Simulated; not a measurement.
## Charge transition levels of the As on the Al site in AlAs, term by term

Level of theory: DFT PBE, scalar-relativistic, plane waves, PAW. (420 eV cutoff, 2×2×2 k-mesh, shifted by half a step, Gaussian smearing of 0.01 eV, collinear spin in charge +1 alone)

Host crystal, relaxed:

```yaml
crystal:
  lattice:
    - [4.04165, 0.00000, 0.00000]
    - [-2.02083, 3.50017, 0.00000]
    - [0.00000, 0.00000, 6.64117]
  atoms:
    - { symbol: Al, position: [0.33333, 0.66667, 0.00070] }
    - { symbol: Al, position: [0.66667, 0.33333, 0.50070] }
    - { symbol: As, position: [0.33333, 0.66667, 0.37530] }
    - { symbol: As, position: [0.66667, 0.33333, 0.87530] }
```

The As on the Al site was set at (0.333, 0.667, 0.001) of the host cell, in a supercell of 36 sites (846 Å³), relaxed at fixed cell in each charge q, from a start with the atoms near it displaced at random. The host's Kohn–Sham gap is 1.70 eV and its static dielectric constant 11.5 (mean). For each charge: the supercell's free energy over the neutral one with q electrons exchanged at the valence band top, F(q) − F(0) + qE_v; the image-charge term; and the term that aligns the potential far from the defect with the host's.

```
 q F(q) − F(0) + qE_v (eV) image charge (eV) alignment (eV)
+2                   -1.379              0.755           0.198
+1                   -0.787              0.189           0.112
 0                    0.000              0.000           0.000
```

Task: Add the terms and find the levels between neighbouring charges, ε(q/q′) = [A(q′) − A(q)]/(q − q′), with and without the two corrections.

Result: A(q): -0.426 eV for +2, -0.486 eV for +1, 0.000 eV for 0.
| level | corrected (eV over E_v) | uncorrected (eV) |
| --- | --- | --- |
| (+2/+1) | -0.06 | 0.59 |
| (+1/0) | 0.49 | 0.79 |

As a check, a point charge in a simple cubic cell of this volume has q²αe²/(2εL) = 0.188 q² eV (e² = 14.40 eV Å, α = 2.837, L = 9.46 Å); the shape of the real cell and the anisotropy of ε can change it somewhat. The term grows as q², so it pushes donor levels down and acceptor levels up.

Task: Which of these charges is lowest with the Fermi level at the valence band top, at mid-gap and at the conduction band bottom?

Result: The line A(q) + qE_F that lies lowest gives the charge: +1 at E_F = 0.00 eV, 0 at E_F = 0.85 eV, 0 at E_F = 1.70 eV. (+2/+1) falls outside this Kohn–Sham gap, so the change of charge isn't reached within it; the real gap is usually wider and may hold a localised level, while a level that comes from a carrier in the host's bands only marks the band edge and moves with it. In charge +1 the cell has partly filled levels, from a carrier spread over the host's bands, a defect level that the small cell broadens into a band, or a degenerate defect level, so the levels beside it are doubtful. Charges beyond those computed could lie lower near the band edges.

Task: The neutral defect forms at 2.09 eV with atoms taken from and returned to the elements. What are the formation energies at those three Fermi levels, and what share of sites would hold the defect at 1200 K with E_F at mid-gap, if the host still stood at that temperature?

Result: E_f = E_f(0) + A(q) + qE_F = 1.60, 2.09, 2.09 eV. In the dilute limit the share is exp(−E_f/k_BT) = exp(−2.088/0.1034) = 1.7×10⁻⁹, leaving out degeneracy and vibrational entropy. Both elements stand at their elemental potentials, a limit that the host or competing compounds often put out of reach. The small cell and the narrow Kohn–Sham gap leave errors of tenths of an eV or more, which change the share by orders of magnitude.

This wurtzite form isn't the usual stable structure of the compound.

Timing: 6 of the runs behind this took 1.9 s to 6.1 min of wall time each (median 65 s), on 1 to 4 threads of Arm Neoverse V2 or Intel Xeon 6975P-C (Granite Rapids), where recorded. Among them: PBE single point, 5.8 s on 4 threads; PBE relaxation (3 runs), 1.9 to 6.1 min each on 4 threads. Launch command of the longest: `dft run input.yaml --threads 4 --pin off --max-ram 10240MiB --backend cpu --events-out ev --progress --plain --runs-dir out`. Each time covers all that its run computed. Some machines were shared with other jobs. The program was a development build.
